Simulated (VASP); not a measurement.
# Si (a cell with a defect) in VASP: a series of runs

One crystal, Si (a cell with a defect), is run at these levels: PBEsol, HSE06; tasks: single point.

All numbers are computed with VASP 6.6.1; they aren't measurements. Logs are shortened: lines on timing, memory, paths and dates and some standing lists are left out, and cuts for length are marked.

**1. Starting point**

The cell holds a defect, 23 atoms: a = 11.534 Å, b = 7.689 Å, c = 7.689 Å, α = 60.00°, β = 60.00°, γ = 60.00°.

**2. Single point, PBEsol, collinear spin, ferromagnetic start**

Input file INCAR:

```
ALGO     = Normal         # electronic algorithm
EDIFF    = 1E-5           # SCF threshold, eV
ENCUT    = 350            # plane-wave cutoff, eV
GGA      = PS             # functional
ISIF     = 2              # what is computed and relaxed
ISMEAR   = 0              # smearing method
ISPIN    = 2              # spin polarisation
ISYM     = 0            
LASPH    = T              # aspherical terms in the spheres
LCHARG   = F              # write CHGCAR
LORBIT   = 11             # projections on sites
LREAL    = Auto         
LWAVE    = F              # write WAVECAR
MAGMOM   = 0 0 0 0 0 0 0 0 0 0 0 0.25 0.25 0.25 0 0 0 0 0 0.25 0 0 0 # initial moments
NELECT   = 91.0         
NELM     = 120            # most SCF steps
NUPDOWN  = 1              # fixed moment
PREC     = Accurate       # precision mode
SIGMA    = 0.03           # smearing width, eV
```

Input file KPOINTS:

```
k-points
0
Gamma
  2 3 3
```

Input file POSCAR:

```
Si                                      
1.0
    0.0000000000      8.1555000000      8.1555000000
    5.4370000000      0.0000000000      5.4370000000
    5.4370000000      5.4370000000      0.0000000000
  Si            
    23
Direct
     0.9988644568196917    0.0014391753154177    0.5015369956374441
     0.9986868252762925    0.5000029894086657    0.0019600088089616
     0.0000260105860472    0.4981590471738072    0.5009812638449583
     0.3295015959813825    0.0000167494329164    0.0008067768532833
     0.3281206651984724    0.0014208618941822    0.5058562796567109
     0.3288787155704308    0.5036101292929285    0.0022956413510873
     0.3319312607703607    0.5002483184498751    0.5010233986768526
     0.6653767668820303    0.0052745565898838    0.0054637925808149
     0.6689580717198303    0.0030007153929532    0.4927922539234638
     0.6684577437439820    0.4939120254727055    0.0027041354402581
     0.6668523507054381    0.5003509501132005    0.5005318949842036
     0.0780923003325485    0.1212427474909649    0.1224676497945939
     0.0772846807069325    0.1191776817867637    0.6452534273289368
     0.0785597890804587    0.6385303570081797    0.1222160938342495
     0.0807788606520326    0.6261883057606593    0.6268245094187149
     0.4121305135648169    0.1264466098089826    0.1285351497160109
     0.4179494548400054    0.1236761407385754    0.6241992403120576
     0.4176653631701792    0.6235698286035817    0.1244689595496001
     0.4160863581506093    0.6253264632180020    0.6262101881316680
     0.7685669915000769    0.1171658970219881    0.1157546373521775
     0.7485702901010900    0.1232041377288230    0.6289986195064728
     0.7485285984071034    0.6289624614601381    0.1233880794342555
     0.7496673362401933    0.6267778508368163    0.6265120038632432
```

Potentials or basis: VASP PAW PBE potentials, release 64 (Si).

On the command line:

```
> cat potpaw_PBE.64/Si/POTCAR > POTCAR
> mpirun -np 1 vasp_std > vasp.out
```

OUTCAR:

```text
EDIFF = 1E-5
   ENCUT = 350
   GGA = PS
   ISIF = 2
   ISMEAR = 0
   ISPIN = 2
   ISYM = 0
   LASPH = T
   LORBIT = 11
   LREAL = Auto
   NELECT = 91.0
   NELM = 120
   NUPDOWN = 1
   PREC = Accurate

 ion  position               nearest neighbor table
   1  0.999  0.001  0.502-  15 2.36  21 2.36  12 2.38  13 2.38
   2  0.999  0.500  0.002-  15 2.36  22 2.36  14 2.38  12 2.38
   3  0.000  0.498  0.501-  15 2.35  23 2.36  14 2.38  13 2.38
   4  0.330  0.000  0.001-  18 2.36  17 2.36  12 2.37  16 2.37
   5  0.328  0.001  0.506-  17 2.36  19 2.36  13 2.36  16 2.37
   6  0.329  0.504  0.002-  18 2.36  14 2.36  19 2.36  16 2.37
   7  0.332  0.500  0.501-  19 2.36  18 2.36  17 2.36  15 2.37
   8  0.665  0.005  0.005-  22 2.36  21 2.36  20 2.37  16 2.39
   9  0.669  0.003  0.493-  21 2.36  23 2.36  17 2.36  20 2.37
  10  0.668  0.494  0.003-  22 2.36  18 2.36  23 2.36  20 2.37
  11  0.667  0.500  0.501-  19 2.36  23 2.36  22 2.37  21 2.37
  12  0.078  0.121  0.122-   4 2.37   2 2.38   1 2.38
  13  0.077  0.119  0.645-   5 2.36   3 2.38   1 2.38
  14  0.079  0.639  0.122-   6 2.36   2 2.38   3 2.38
  15  0.081  0.626  0.627-   3 2.35   2 2.36   1 2.36   7 2.37
  16  0.412  0.126  0.129-   6 2.37   5 2.37   4 2.37   8 2.39
  17  0.418  0.124  0.624-   5 2.36   9 2.36   7 2.36   4 2.36
  18  0.418  0.624  0.124-   6 2.36  10 2.36   4 2.36   7 2.36
  19  0.416  0.625  0.626-   6 2.36  11 2.36   5 2.36   7 2.36
  20  0.769  0.117  0.116-  10 2.37   9 2.37   8 2.37
  21  0.749  0.123  0.629-   1 2.36   9 2.36   8 2.36  11 2.37
  22  0.749  0.629  0.123-   2 2.36  10 2.36   8 2.36  11 2.37
  23  0.750  0.627  0.627-   3 2.36  10 2.36   9 2.36  11 2.36

IMPORTANT INFORMATION: All symmetrisations will be switched off!
NOSYMM: (Re-)initialisation of all symmetry stuff for point group C_1.

----------------------------------------------------------------------------------------

                                     Primitive cell

  volume of cell :     482.1690

  direct lattice vectors                    reciprocal lattice vectors
     0.000000000  8.155500000  8.155500000    -0.061308320  0.061308320  0.061308320
     5.437000000  0.000000000  5.437000000     0.091962479 -0.091962479  0.091962479
     5.437000000  5.437000000  0.000000000     0.091962479  0.091962479 -0.091962479

  length of vectors
    11.533618708  7.689079139  7.689079139     0.106189124  0.159283687  0.159283687

  position of ions in fractional coordinates (direct lattice)
     0.998864457  0.001439175  0.501536996
     0.998686825  0.500002989  0.001960009
     0.000026011  0.498159047  0.500981264
     0.329501596  0.000016749  0.000806777
     0.328120665  0.001420862  0.505856280
     0.328878716  0.503610129  0.002295641
[... 15 lines left out ...]
     0.748528598  0.628962461  0.123388079
     0.749667336  0.626777851  0.626512004
[... 131 lines left out ...]
  free energy    TOTEN  =      -133.75268121 eV

  energy without entropy =     -133.74827211  energy(sigma->0) =     -133.75047666

 E-fermi :   4.8110     XC(G=0):  -9.3628

 val. band max:        5.0725488310   @ k =   0.0000   0.0000   0.0000
 cond. band min:       4.8323108750   @ k =   0.5000  -0.3333   0.3333
 fundamental gap:     -0.2402379560
 Fermi energy:         5.1860109056

 spin component 1

 k-point     1 :       0.0000    0.0000    0.0000
  band No.  band energies     occupation
      1      -6.4434      1.00000
      2      -5.1684      1.00000
      3      -4.9834      1.00000
      4      -4.2176      1.00000
      5      -4.1429      1.00000
      6      -4.0555      1.00000
[... 589 lines left out ...]
     56       8.5728      0.00000
     57       8.6984      0.00000
 Fermi energy:         4.8109776818

 spin component 2

 k-point     1 :       0.0000    0.0000    0.0000
  band No.  band energies     occupation
      1      -6.4065      1.00000
      2      -5.1334      1.00000
      3      -4.9418      1.00000
      4      -4.1803      1.00000
      5      -4.0982      1.00000
      6      -4.0184      1.00000
[... 589 lines left out ...]
     56       8.6095      0.00000
     57       8.7417      0.00000
 [bands above 57 left out]

------------------------ aborting loop because EDIFF is reached ----------------------------------------

  FORCE on cell =-STRESS in cart. coord.  units (eV):
  Direction    XX          YY          ZZ          XY          YZ          ZX
  --------------------------------------------------------------------------------------
  -------------------------------------------------------------------------------------
  Total      -17.1209977    -15.2914899    -15.4859481      0.6166079     -0.0089243      0.7873098
  in kB      -56.8905846    -50.8113964    -51.4575528      2.0488984     -0.0296542      2.6161159
  external PRESSURE =     -53.0531780 kB  Pullay stress =       0.0000000 kB

 VOLUME and BASIS-vectors are now :
 -----------------------------------------------------------------------------
  energy-cutoff  :      350.00
  volume of cell :      482.17
      direct lattice vectors                 reciprocal lattice vectors
     0.000000000  8.155500000  8.155500000    -0.061308320  0.061308320  0.061308320
     5.437000000  0.000000000  5.437000000     0.091962479 -0.091962479  0.091962479
     5.437000000  5.437000000  0.000000000     0.091962479  0.091962479 -0.091962479

 POSITION                                       TOTAL-FORCE (eV/Angst)
 -----------------------------------------------------------------------------------
      2.73468     10.87310      8.15406        -0.028820      0.090328     -0.119989
      2.72917      8.15545     10.86331        -0.027391     -0.115460      0.099006
      5.43233      2.72405      2.70870         0.166950     -0.048051     -0.037317
      0.00448      2.69164      2.68734        -0.231590      0.104667      0.110952
      2.75807      5.42633      2.68371        -0.013340      0.188366     -0.066862
      2.75061      2.69465      5.42030        -0.022688     -0.058872      0.193504
[... 15 lines left out ...]
      4.09053      6.77549      9.52429         0.097544      0.026761     -0.169279
      6.81414      9.52026      9.52170        -0.036679     -0.006720     -0.008966
 -----------------------------------------------------------------------------------
    total drift:                               -0.000609      0.004307      0.001161

  FREE ENERGIE OF THE ION-ELECTRON SYSTEM (eV)
  ---------------------------------------------------
  free  energy   TOTEN  =      -133.7526812123 eV

  energy  without entropy=     -133.7482721103  energy(sigma->0) =     -133.75047666

 total charge

# of ion       s       p       d       tot
------------------------------------------
    1        0.757   0.900   0.000   1.657
    2        0.757   0.902   0.000   1.659
    3        0.756   0.904   0.000   1.660
    4        0.758   0.903   0.000   1.661
    5        0.755   0.913   0.000   1.667
    6        0.754   0.915   0.000   1.669
[... 15 lines left out ...]
   22        0.753   0.917   0.000   1.671
   23        0.753   0.919   0.000   1.672
--------------------------------------------------
tot         17.541  20.482   0.000  38.023

 magnetization (x)

# of ion       s       p       d       tot
------------------------------------------
    1        0.002   0.006   0.000   0.008
    2        0.002   0.006   0.000   0.008
    3        0.001   0.006   0.000   0.007
    4        0.002   0.011   0.000   0.013
    5        0.001   0.012   0.000   0.012
    6        0.001   0.012   0.000   0.012
[... 15 lines left out ...]
   22        0.000   0.014   0.000   0.014
   23        0.001   0.016   0.000   0.017
--------------------------------------------------
tot          0.063   0.342   0.000   0.405
```

stdout:

```text
POSCAR found type information on POSCAR Si
 POSCAR found :  1 types and      23 ions
 scaLAPACK will be used
 -----------------------------------------------------------------------------
|                                                                             |
|                                                                             |
|     You enforced a specific xc type in the INCAR file but a different       |
|     I HOPE YOU KNOW WHAT YOU ARE DOING!                                     |
|                                                                             |
 -----------------------------------------------------------------------------

 LDA part: xc-table for (Slater+PW92), standard interpolation
 POSCAR, INCAR and KPOINTS ok, starting setup
 FFT: planning ... GRIDC
 FFT: planning ... GRID_SOFT
 FFT: planning ... GRID
 WAVECAR not read
 entering main loop
 the old and the new charge density differ
 old charge density:    92.00000 new   91.00000
    0.161E+01
```

Wall time 3 min (1 thread of Intel Xeon 6975P-C (Granite Rapids), shared host); peak memory 0.57 GiB.

What came out:

```
Free energy                                           : -133.7527 eV
Largest force                                         : 0.407 eV/Å
Net moment                                            : 1.00 μB per cell
Site moments                                          : Si +0.01, +0.02, +0.06, +0.05, +0.03 μB
Valence electrons inside the program's atomic spheres : Si 1.66, 1.67, 1.59, 1.60, 1.68, 1.65
```

Forces on the atoms (eV/Å):
```
Si  -0.029  0.090 -0.120
Si  -0.027 -0.115  0.099
Si   0.167 -0.048 -0.037
Si  -0.232  0.105  0.111
Si  -0.013  0.188 -0.067
Si  -0.023 -0.059  0.194
Si  -0.001  0.004  0.002
Si  -0.314  0.181  0.185
Si  -0.109  0.299  0.063
Si  -0.112  0.070  0.303
Si  -0.012 -0.013 -0.011
Si   0.337  0.025  0.021
Si  -0.033 -0.366  0.071
Si  -0.028  0.067 -0.359
Si  -0.066  0.059  0.059
Si   0.276 -0.117 -0.111
Si   0.074 -0.238  0.073
Si   0.078  0.076 -0.245
Si  -0.054 -0.010 -0.012
Si  -0.034 -0.061 -0.066
Si   0.094 -0.156  0.025
Si   0.098  0.027 -0.169
Si  -0.037 -0.007 -0.009
```

Caveat: the cell is charged against a uniform background, so pressure and absolute levels hang on convention; the PAW data sets were made with another functional, which shifts forces and pressure a little; the cell was measured hot, at 618 K; the total moment is fixed, so each spin has its own Fermi level.

**3. Single point, HSE06, collinear spin, ferromagnetic start**

POSCAR is that of step 2.

Input file INCAR.step1:

```
ALGO     = Normal         # electronic algorithm
EDIFF    = 1E-5           # SCF threshold, eV
ENCUT    = 350            # plane-wave cutoff, eV
GGA      = PE             # functional
ISIF     = 2              # what is computed and relaxed
ISMEAR   = 0              # smearing method
ISPIN    = 2              # spin polarisation
ISYM     = -1           
LASPH    = T              # aspherical terms in the spheres
LORBIT   = 11             # projections on sites
LREAL    = Auto         
LWAVE    = T              # write WAVECAR
MAGMOM   = 0 0 0 0 0 0 0 0 0 0 0 0.75 0.75 0.75 0 0 0 0 0 0.75 0 0 0 # initial moments
NELECT   = 91.0         
NELM     = 70             # most SCF steps
NKRED    = 2            
NUPDOWN  = 3              # fixed moment
PREC     = Accurate       # precision mode
SIGMA    = 0.03           # smearing width, eV
TIME     = 0.4
```

Input file INCAR.step2:

```
ALGO     = Damped         # electronic algorithm
EDIFF    = 1E-4           # SCF threshold, eV
ENCUT    = 350            # plane-wave cutoff, eV
GGA      = PE             # functional
HFSCREEN = 0.2            # screening, 1/A
ISIF     = 2              # what is computed and relaxed
ISMEAR   = 0              # smearing method
ISPIN    = 2              # spin polarisation
ISTART   = 1            
ISYM     = -1           
LASPH    = T              # aspherical terms in the spheres
LCHARG   = F              # write CHGCAR
LHFCALC  = T              # exact exchange
LORBIT   = 11             # projections on sites
LREAL    = Auto         
LWAVE    = F              # write WAVECAR
MAGMOM   = 0 0 0 0 0 0 0 0 0 0 0 0.75 0.75 0.75 0 0 0 0 0 0.75 0 0 0 # initial moments
NELECT   = 91.0         
NELM     = 70             # most SCF steps
NKRED    = 2            
NUPDOWN  = 3              # fixed moment
PREC     = Accurate       # precision mode
PRECFOCK = Fast         
SIGMA    = 0.03           # smearing width, eV
TIME     = 0.4
```

Input file KPOINTS:

```
k-points
0
Gamma
  2 2 2
```

Potentials or basis: VASP PAW PBE potentials, release 64 (Si).

On the command line:

```
> cat potpaw_PBE.64/Si/POTCAR > POTCAR
> cp INCAR.step1 INCAR
> mpirun -np 1 vasp_std > vasp.out
> cp INCAR.step2 INCAR
> mpirun -np 1 vasp_std > vasp.out
```

Run time: 18 min. Hardware: 1 thread of Intel Xeon 6975P-C (Granite Rapids), shared host; peak memory 0.94 GiB.

It converged, with:

| Item | Value |
| --- | --- |
| Free energy | -146.0860 eV |
| Largest force | 0.229 eV/Å |
| Net moment | 3.00 μB per cell |
| Site moments | Si +0.03, +0.04, +0.05, +0.09, +0.10, +0.15, +0.23 μB |
| Valence electrons inside the program's atomic spheres | Si 1.68, 1.69, 1.70, 1.62, 1.63, 1.64 |

Forces in eV/Å, atoms in the order of the input:
```
Si   0.006  0.005 -0.028
Si   0.085  0.057  0.131
Si  -0.005  0.021  0.117
Si  -0.013  0.104  0.087
Si  -0.101  0.003  0.095
Si  -0.052  0.131  0.085
Si  -0.078  0.095  0.133
Si  -0.042 -0.067 -0.067
Si   0.001  0.008  0.004
Si   0.046  0.033  0.040
Si  -0.003  0.018  0.049
Si  -0.104  0.032  0.075
Si   0.020  0.017  0.064
Si  -0.152  0.078 -0.153
Si  -0.001 -0.040 -0.109
Si   0.039 -0.067 -0.057
Si   0.073 -0.024 -0.087
Si   0.037 -0.123 -0.074
Si   0.102 -0.102 -0.136
Si   0.141 -0.133 -0.056
Si   0.026  0.022  0.010
Si  -0.019 -0.030 -0.048
Si  -0.004 -0.038 -0.075
```

Caveat: the k mesh is coarse (spacing up to 0.50 Å⁻¹), so the values aren't converged, least of all with exact exchange; the cell is charged against a uniform background, so pressure and absolute levels hang on convention; the PAW data sets were made with another functional, which shifts forces and pressure a little; the cell was measured hot, at 618 K; the total moment is fixed, so each spin has its own Fermi level.
